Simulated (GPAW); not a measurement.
IrRh3, 4 atoms in the cell. It takes space group Pm-3m (No. 221, cubic). Conventional cell: a = 3.817 Å, b = 3.817 Å, c = 3.817 Å, α = 90.00°, β = 90.00°, γ = 90.00°. Around Ir (site symmetry m-3m) lie 12 Rh at 2.70 Å. Around Rh (site symmetry 4/mmm) lie 4 Ir at 2.70 Å and 8 Rh at 2.70 Å. The cell comes from a database or a generator and needn't be the stable form of this composition.

| Quantity | Value |
| --- | --- |
| Program | GPAW 26.7.0 |
| Task | relaxation of cell and atoms |
| Functional | PBEsol |
| Potentials or basis | PAW data sets generated in the run's folder for this functional |
| Cutoff | 600 eV |
| Basis | pw |
| k mesh | 7 × 7 × 7 |
| Occupations | fermi-dirac, width 0.05 eV |
| Spin | no spin polarisation |
| Maxiter | 150 |
| Optimizer | BFGS |
| Fmax | 0.02 eV/Å |
| Max steps | 60 |
| Convergence | density=1e-05 forces=0.0001 |

Potentials or basis: PAW data sets generated in the run's folder for this functional, pw.

The run is started by

```bash
$ gpaw-setup -f PBEsol Ir Rh
$ OMP_NUM_THREADS=1 python run.py
```

Hardware: 1 thread of Arm Neoverse V1, on a shared host.

Problem. Estimate the wall time of this run.

Solution. Run time: 2.6 min on 1 thread of Arm Neoverse V1 (shared host), peak memory 0.24 GiB. Counts: scf iterations 32, plane waves 1870, bands 52, k points 20, ion steps 3.
